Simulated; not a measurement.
The system is NaH.

```xyz
2
Lattice="0.0000 2.4400 2.4400 2.4400 0.0000 2.4400 2.4400 2.4400 0.0000" Properties=species:S:1:pos:R:3 pbc="T T T"
Na    0.0000    0.0000    0.0000
H     2.4400    2.4400    2.4400
```

| Quantity | Value |
| --- | --- |
| Program | unnamed code |
| Task | relaxation of cell and atoms |
| Functional | HF |
| Dispersion | D3(BJ) |
| Potentials or basis | built-in PAW |
| Cutoff | 420 eV (not typed: the program's choice for these potentials) |
| k mesh | 5 × 5 × 5 |
| Occupations | gaussian, width 0.01 eV |
| Spin | no spin polarisation |

At the start: volume 14.53 Å³/atom.

Question: How do energy, volume and symmetry change on relaxing?

Answer: It ends after 6 steps and the volume is 10.90 Å³/atom (-25.0 %); space group Fm-3m (No. 225, to 0.05 Å).

The path:
```
step  energy change (eV)  largest force (eV/Å)  volume (Å³)
   1              0.0000                0.0000        29.05
   2             -0.1575                0.0000        25.01
   3             -0.2085                0.0000        21.36
   4             -0.2095                0.0000        21.87
   5             -0.2096                0.0000        21.79
   6             -0.2079                0.0000        21.79
```

Final structure:
```yaml
crystal:
  lattice:
    - [0.00000, 2.21696, 2.21696]
    - [2.21696, 0.00000, 2.21696]
    - [2.21696, 2.21696, 0.00000]
  atoms:
    - { symbol: Na, position: [0.00000, 0.00000, 0.00000] }
    - { symbol: H, position: [0.50000, 0.50000, 0.50000] }
```

Caveat: the k mesh is coarse (spacing up to 0.45 Å⁻¹), so the values aren't converged, least of all with exact exchange; the volume moved by over 15 %; the plane-wave basis is chosen anew once the cell has moved, so the energies of steps on either side of that aren't comparable; the volume moved by -25 % from the deposited cell, more than functionals usually miss; the PAW data sets come from PBE, with cores solved anew for the run's functional, which leaves a small shift of forces and pressure.

Run time: the HF+D3(BJ) cell relaxation behind this (2 atoms in its input) needed 20 s of wall time on 2 threads of Arm Neoverse V2, with a peak memory of 0.46 GiB. The command was `dft run input.yaml --threads 2 --pin off --max-ram 5632MiB --backend cpu --events-out ev --progress --plain --runs-dir out`. The host was shared with other jobs. The program was a development build.
